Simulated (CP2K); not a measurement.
CdTe:

```
Te Cd
1.0
     4.63327    0.00000    0.00000
    -2.31663    4.01253    0.00000
     0.00000    0.00000    7.60243
Te Cd
2 2
Cartesian
  2.3166 1.3375 6.6494
  0.0000 2.6750 2.8481
  2.3166 1.3375 3.8040
  0.0000 2.6750 0.0028
```

Measurements of this composition are mostly on another form, of space group No. 216.

| Quantity | Value |
| --- | --- |
| Program | CP2K 2026.2 |
| Task | single point |
| Functional | PBE |
| Potentials or basis | POTENTIAL_UZH Te GTH-PBE-q6, Cd GTH-PBE-q12; TZVP-MOLOPT-PBE-GTH basis |
| Density cutoff | 6123 eV |
| k mesh | 7 × 7 × 4 |
| Occupations | fermi-dirac, width 0.05 eV |
| Spin | no spin polarisation |

On this cell: pressure 1.4 GPa; largest force under 0.003 eV/Å; band gap on the k mesh 0.70 eV, direct.

The same run follows on a disturbed copy (atoms moved at random, drawn with an rms of 0.05 Å):

```
Te Cd
1.0
     4.63327    0.00000    0.00000
    -2.31663    4.01253    0.00000
     0.00000    0.00000    7.60243
Te Cd
2 2
Direct
  0.66062 0.33362 0.87128
  0.33317 0.66559 0.37525
  0.67246 0.32369 0.50309
  0.33344 0.67466 0.99884
```

Q: What does the disturbed cell give?

A: The energy moves by +3.6 meV/atom; pressure 1.4 GPa; largest force 0.294 eV/Å; band gap on the k mesh 0.66 eV, direct.

Forces on the atoms (eV/Å):
```
Te   0.055  0.135  0.227
Te   0.175 -0.137 -0.100
Cd  -0.176  0.131 -0.196
Cd  -0.054 -0.128  0.070
```

Stress tensor (GPa, compression positive):
```
 0.99  0.14 -0.23
 0.14  1.66  0.01
-0.23  0.01  1.66
```

Caveats: spin-orbit coupling is left out, which moves the levels of the heavy elements; the basis of atomic orbitals isn't converged, which shifts pressures, moduli and gaps.

Timing: of two timed runs behind this (PBE single point; inputs of 4 atoms), the shorter took 32 s of wall time and the longer 54 s, on one thread of Arm Neoverse V1. Launch command: `OMP_NUM_THREADS=1 cp2k.psmp -i cdte_scf.inp -o cdte_scf.out`. The hosts were shared, so the times are rough.
